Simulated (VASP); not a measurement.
Crystal: SiO2.

```xyz
9
Lattice="5.0605 0.0000 0.0000 -2.5303 4.3825 0.0000 0.0000 0.0000 5.5414" Properties=species:S:1:pos:R:3 pbc="T T T"
Si    2.5303    0.0000    0.0000
Si    1.2651    2.1913    3.6942
Si   -1.2651    2.1913    1.8471
O    -0.9468    3.4683    0.9236
O     0.0000    1.8284    2.7707
O     1.5835    0.9142    4.6178
O     3.4770    0.9142    0.9236
O     2.5303    2.5541    2.7707
O     0.9468    3.4683    4.6178
```

The cell comes from a database or a generator and needn't be the stable form of this composition.

| Quantity | Value |
| --- | --- |
| Program | VASP 6.6.1 |
| Task | relaxation of cell and atoms |
| Functional | PBE |
| Potentials or basis | VASP PAW PBE potentials, release 64 (Si, O) |
| Cutoff | 600 eV |
| k mesh | 5 × 5 × 4 |
| Occupations | fermi-dirac, width 0.05 eV |
| Spin | no spin polarisation |

At the start: pressure 4.8 GPa; volume 13.66 Å³/atom.

**Question.** How do energy, volume and symmetry change on relaxing?

**Answer.** Over 6 steps the energy falls by 5.4 meV/atom and the volume is 14.00 Å³/atom (+2.5 %); space group P6_422 (No. 181, to 0.05 Å).

The path:
```tsv
step	energy change (eV)	largest force (eV/Å)	pressure (GPa)	volume (Å³)
1	0.0000	0.2328	4.83	122.90
2	0.0396	0.3062	-5.83	130.37
3	-0.0488	0.0074	-0.03	126.01
4	-0.0488	0.0032	0.07	125.95
5	-0.0489	0.0014	0.06	125.96
6	-0.0489	0.0031	0.05	125.99
```

Final structure:
```
Si O
1.0
     5.10303    0.00000    0.00000
    -2.55151    4.41935    0.00000
     0.00000    0.00000    5.58681
Si O
3 6
Direct
  0.50000 0.00000 0.00000
  0.50000 0.50000 0.66667
  0.00000 0.50000 0.33333
  0.20816 0.79184 0.16667
  0.20816 0.41632 0.50000
  0.41632 0.20816 0.83333
  0.79184 0.20816 0.16667
  0.79184 0.58368 0.50000
  0.58368 0.79184 0.83333
```

Time and hardware: the PBE cell relaxation behind this (9 atoms in its input) took 2.2 min on one MPI rank of Intel Xeon Platinum 8488C (Sapphire Rapids). Launch command: `mpirun -np 1 vasp_std > vasp.out`. The host was shared with other jobs, which can slow a run.
